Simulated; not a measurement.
Take a crystal in which Cl has been replaced by Br on all its sites, with the cell rescaled by a rough guess (in some cases also distorted within its space group) and nothing relaxed:

```xyz
4
Lattice="3.2210 -2.7941 0.0000 3.2210 2.7941 0.0000 0.0000 0.0000 5.9422" Properties=species:S:1:pos:R:3 pbc="T T T"
H     3.2210   -2.3415    4.9320
H     3.2210    2.3415    1.9609
Br    3.2210   -1.3971    0.0000
Br    3.2210    1.3971    2.9711
```

Computed with DFT PBE, scalar-relativistic, plane waves, PAW.

Cutoff 420 eV; k points 6×6×4 on the computed 4-atom cell (Γ-centred); Gaussian smearing, width 0.02 eV; no spin polarisation.

(1) Will this cell want to expand or contract, and how hard?

(2) Is it a metal on this mesh?

(3) What is its energy against the elements in their standard states?

The cell holds molecules, and where no dispersion correction was added their binding is poorly described.

Answers

(1) The pressure is 2.4 GPa (positive in compression), so the cell would expand.

(2) No: the gap is 4.76 eV, the least direct gap 4.76 eV.

(3) -0.218 eV/atom at this unrelaxed geometry, with the elements in the same functional.

Time and hardware: 3 timed runs behind this (inputs of 2 to 4 atoms) took 4.1 to 11 s of wall time each, on one thread (processor not recorded). Among them: PBE single point, 7.8 s. The program was a development build.
